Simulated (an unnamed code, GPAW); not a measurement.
Given: the input of a run of GPAW 26.7.0 (ASE script) on ZnNi. 

Contents of run.py:

```python
from ase import Atoms
from ase.dft.bandgap import bandgap
from ase.io import write
from ase.units import GPa
from gpaw import GPAW, PW

atoms = Atoms(['Zn', 'Ni'],
              cell=[[2.9083, 0.0, 0.0],
                    [0.0, 2.9083, 0.0],
                    [0.0, 0.0, 2.9083]],
              scaled_positions=[[0.5, 0.5, 0.5],
                                [0.0, 0.0, 0.0]],
              pbc=True)
atoms.set_initial_magnetic_moments([0.0, 1.0])

calc = GPAW(mode=PW(600),
            xc='LDA',
            kpts={'size': (9, 9, 9), 'gamma': True},
            occupations={'name': 'methfessel-paxton', 'order': 0, 'width': 0.1},
            nbands=25,
            convergence={'density': 1e-05, 'energy': 1e-05},
            maxiter=150,
            txt='gpaw.txt')
atoms.calc = calc
energy = atoms.get_potential_energy()
forces = atoms.get_forces()
stress = atoms.get_stress()
calc.write('gs.gpw')
write('result.traj', atoms)
print(f'Energy: {energy:.6f} eV')
print('Forces (eV/A):')
print(forces.round(4))
print('Stress (GPa):', (stress / GPa).round(3))
print('Moments:', calc.get_magnetic_moments().round(3))
print('Fermi level:', round(calc.get_fermi_level(), 4), 'eV')
print(f'Gap: {bandgap(calc)[0]:.4f} eV, direct: {bandgap(calc, direct=True)[0]:.4f} eV')
```

Potentials or basis: the program's PAW data sets (release 1.2.1) made for this functional, pw.

The run is started by

```console
$ OMP_NUM_THREADS=1 python run.py
```

Q: What does the same run look like in the unnamed code? Potentials or basis there: all-electron LAPW, scalar-relativistic.

A: As run (cutoffs and basis follow the program's own potentials, and thresholds, step limits or extra output files can differ):

The input input.yaml:

```yaml
crystal:
  lattice:
    - [2.9083, 0.0, 0.0]
    - [0.0, 2.9083, 0.0]
    - [0.0, 0.0, 2.9083]
  atoms:
    - { symbol: Zn, position: [0.5, 0.5, 0.5] }
    - { symbol: Ni, position: [0.0, 0.0, 0.0], spin: 1.0 }
kpoints:
  mp_grid: { grid: [9, 9, 9] }
scf:
  occupations: { method: gaussian, width: 0.1 }
hamiltonian:
  xc: lda
  pseudopotentials: { kind: all_electron, lapw: { basis_error: 0.001 } }
magnetization:
  spin_polarized: true
output:
  forces: true
  stress: true
  eigenvalues: true
```

Potentials or basis: all-electron LAPW, scalar-relativistic.

The run is started by

```bash
$ dft run input.yaml --threads 2 --pin off --max-ram 6144MiB --backend cpu --events-out ev --progress --plain --runs-dir out
```

Both were run:

|  | GPAW | unnamed code |
| --- | --- | --- |
| Pressure | -15.6 GPa | -15.7 GPa |
| Net moment | 0.00 μB per cell | 0.00 μB per cell |

Where the unnamed code's input types no cutoff or centring, it takes its own default and a Γ-centred mesh.

The two programs' LDA may be different fits to the electron gas.

The magnetic state is the one that the start led to; the real crystal's order can differ.

The cell lies far from this level's equilibrium.

Pressure is positive in compression.

Wall-clock times with 2 atoms in the input: LDA single point in the unnamed code, 11 s on 2 threads of Arm Neoverse V2. The hosts were shared, and the unnamed code was a development build.
